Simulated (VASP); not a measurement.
Set up this calculation in VASP 6.6.1, as the native input.

| Item | Value |
| --- | --- |
| Task | single point |
| Functional | PBE |
| Potentials or basis | VASP PAW PBE potentials, release 64 (Tl_d, Cl) |
| Cutoff | 520 eV |
| k mesh | 8 × 8 × 8 |
| Occupations | gaussian, width 0.02 eV |
| Spin | no spin polarisation |
| Dipole correction | no |
| Further INCAR settings | ALGO = Normal; EDIFF = 1e-06; NBANDS = 17 |

The structure of TlCl lies in POSCAR:

```
TlCl
1.0
    0.0000000000      3.2932462814      3.2932462814
    3.2932462814      0.0000000000      3.2932462814
    3.2932462814      3.2932462814      0.0000000000
Tl Cl
1 1
Direct
    0.0000000000      0.0000000000      0.0000000000
    0.5000000000      0.5000000000      0.5000000000
```

The cell comes from a database or a generator and needn't be the stable form of this composition.

The cell isn't the ideal one: strained and moved within a subgroup.

One way to write it, as run:

INCAR

```
SYSTEM = TlCl
ALGO = Normal
EDIFF = 1E-6
ENCUT = 520
GGA = PE
ISIF = 2
ISMEAR = 0
LASPH = .True.
LCHARG = .True.
LELF = .True.
LREAL = .False.
LVHAR = .True.
LWAVE = .False.
NBANDS = 17
NELM = 60
PREC = Accurate
SIGMA = 0.02
```

KPOINTS

```
k-points
0
Gamma
  8 8 8
  0 0 0
```

Potentials or basis: VASP PAW PBE potentials, release 64 (Tl_d, Cl).

Command:

```console
$ cat potpaw_PBE.64/Tl_d/POTCAR potpaw_PBE.64/Cl/POTCAR > POTCAR
$ mpirun -np 1 vasp_std > vasp.out
```

Results of the run:

- Pressure: -0.5 GPa
- Band gap on the k mesh: 2.64 eV, direct

Caveat: spin-orbit coupling is left out, which as a rule narrows the gap of such compounds by several tenths of an eV.

It took 33 s on 1 thread of Intel(R) Xeon(R) Platinum 8488C (Sapphire Rapids), on a shared host, peak memory 0.21 GiB.
